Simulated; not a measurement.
Relaxed bulk TiAl, space group P4/mmm (No. 123):

```
Ti Al
1.0
     2.81056    0.00000    0.00000
     0.00000    2.81056    0.00000
     0.00000    0.00000    4.06500
Ti Al
1 1
Cartesian
  0.0000 0.0000 0.0000
  1.4053 1.4053 2.0325
```

These are results of an electronic-structure code, DFT r2SCAN, scalar-relativistic, plane waves, PAW, not measurements. Cutoff 500 eV, k spacing 0.19 to 0.25 Å⁻¹, dipole correction; no spin polarisation.

Slabs with different planes and terminations (top/bottom plane) are cut from it in 1×1 cells and relaxed. Each holds whole formula units counted by Ti and an excess Δn of Al (negative: a deficit); ΔE is its energy over those formula units in the bulk and the excess in the standard state of Al. The formation energy of TiAl is -0.906 eV a formula unit (uncorrected), so Δμ(Al) runs from -0.906 eV to 0 if no other compound intervenes.

```
                     slab A (Å²)  Δn(Al)  ΔE (eV)
  (101) TiAl/TiAl, Ti5Al5   13.89       0    3.252
      (001) Al/Al, Ti3Al4    7.90   +1.00    1.322
      (001) Ti/Al, Ti3Al3    7.90       0    2.285
      (100) Ti/Al, Ti4Al4   11.42       0    3.124
      (100) Ti/Ti, Ti4Al3   11.42   -1.00    4.327
      (100) Al/Al, Ti4Al5   11.42   +1.00    1.927
(211) TiAl/TiAl, Ti10Al10   26.74       0    6.887
      (001) Ti/Ti, Ti3Al2    7.90   -1.00    3.290
```

(1) Work out each slab's surface energy at the Al-rich and Al-poor ends.

(2) Does the lowest surface change with the conditions?

Only the planes named were cut, so another facet can lie lower still. Reconstructions in larger cells weren't sought.

Answers

(1) γ = [ΔE − Δn·Δμ(Al)]/(2A) × 16.02 J/m² per eV/Å², the mean of both faces:

```csv
slab,Al-rich (J/m²),Al-poor (J/m²)
"(101) TiAl/TiAl, Ti5Al5",1.88,1.88
"(001) Al/Al, Ti3Al4",1.34,2.26
"(001) Ti/Al, Ti3Al3",2.32,2.32
"(100) Ti/Al, Ti4Al4",2.19,2.19
"(100) Ti/Ti, Ti4Al3",3.03,2.40
"(100) Al/Al, Ti4Al5",1.35,1.99
"(211) TiAl/TiAl, Ti10Al10",2.06,2.06
"(001) Ti/Ti, Ti3Al2",3.34,2.42
```

(2) Yes: among these slabs (001) Al/Al, Ti3Al4 is lowest at the Al-rich end and (101) TiAl/TiAl, Ti5Al5 at the Al-poor end. Their lines cross where (ΔE − Δn·Δμ)/A is equal, at Δμ(Al) = -0.53 eV, with γ = 1.88 J/m²; near there (100) Al/Al, Ti4Al5 lies lower still.

Run times: 23 of the runs behind this needed 4.1 s to 11 min of wall time each (median 76 s), on 1 to 4 threads of various AMD EPYC, Arm Neoverse and Intel Xeon processors (where recorded). Of these: r2SCAN single point (12 runs, 2 to 20 atoms), 5.1 s to 2.4 min each on 1 to 4 threads; r2SCAN cell relaxation (2 atoms), 1.8 min on one thread; r2SCAN relaxation (8 runs, 5 to 20 atoms), 66 s to 11 min each on 1 to 4 threads. The times give a sense of scale, and aren't a controlled comparison. Some hosts were shared, and the program was a development build.
